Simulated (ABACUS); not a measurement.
Write the native input for ABACUS 3.10.1 that does the following.

| Quantity | Value |
| --- | --- |
| Task | band structure |
| Functional | rSCAN |
| Potentials or basis | SG15 ONCV 1.2 PBE |
| Cutoff | 1034 eV |
| Density cutoff | 4136 eV |
| Basis | plane waves |
| Occupations | fermi-dirac, width 0.05 eV |
| Spin | no spin polarisation |
| Radial cutoff of the potentials (pseudo_rcut) | 10 bohr |
| Threshold of the eigensolver | 1e-07 Ry |
| Density | read from an earlier self-consistent run |
| Path | G-X-W-K-G-L-U-W-L-K, U-X |
| Points for each segment of the path | 10 |
| SCF threshold on the density | 1e-08 |
| Max SCF steps | 100 |
| Eigensolver | dav |
| Mixing | broyden |
| Mixing share | 0.7 |
| Symmetry key | -1 |
| Bands | 23 |

HgS:

```
Hg S
1.0
     0.00000    2.79076    2.79076
     2.79076    0.00000    2.79076
     2.79076    2.79076    0.00000
Hg S
1 1
Direct
  0.00000 0.00000 0.00000
  0.50000 0.50000 0.50000
```

Measurements of this composition are mostly on another form, of space group No. 152.

These files were run (other wordings do the same):

INPUT

```
INPUT_PARAMETERS
suffix              HgS
calculation         nscf
basis_type          pw
pseudo_dir          ./
symmetry            -1
dft_functional      MGGA_X_RSCAN+MGGA_C_RSCAN
ecutwfc             76.0
pseudo_rcut         10
nspin               1
nbands              23
ks_solver           dav
smearing_method     fd
smearing_sigma      0.00367493
scf_thr             1e-08
scf_nmax            100
mixing_type         broyden
mixing_beta         0.7
mixing_tau          1
init_chg            file
pw_diag_thr         1e-07
out_band            1
kpar                4
```

STRU

```
ATOMIC_SPECIES
Hg 200.5920 Hg_ONCV_PBE-1.2.upf
S 32.0600 S_ONCV_PBE-1.2.upf

LATTICE_CONSTANT
1.8897261246

LATTICE_VECTORS
0.0000000000 2.7907650000 2.7907650000
2.7907650000 0.0000000000 2.7907650000
2.7907650000 2.7907650000 0.0000000000

ATOMIC_POSITIONS
Direct

Hg
0.0
1
0.0000000000 0.0000000000 0.0000000000 1 1 1

S
0.0
1
0.5000000000 0.5000000000 0.5000000000 1 1 1
```

KPT

```
K_POINTS
12
Line
0.00000000 0.00000000 0.00000000 10 // G
0.50000000 0.00000000 0.50000000 10 // X
0.50000000 0.25000000 0.75000000 10 // W
0.37500000 0.37500000 0.75000000 10 // K
0.00000000 0.00000000 0.00000000 10 // G
0.50000000 0.50000000 0.50000000 10 // L
0.62500000 0.25000000 0.62500000 10 // U
0.50000000 0.25000000 0.75000000 10 // W
0.50000000 0.50000000 0.50000000 10 // L
0.37500000 0.37500000 0.75000000 1 // K
0.62500000 0.25000000 0.62500000 10 // U
0.50000000 0.00000000 0.50000000 1 // X
```

Potentials or basis: SG15 ONCV 1.2 PBE, plane waves.

Run with:

```sh
$ OMP_NUM_THREADS=1 mpirun -np 4 abacus > log
```

Run time: 57 s on 4 MPI ranks on Intel(R) Xeon(R) Platinum 8488C (Sapphire Rapids) (shared host), peak memory 0.48 GiB a rank.
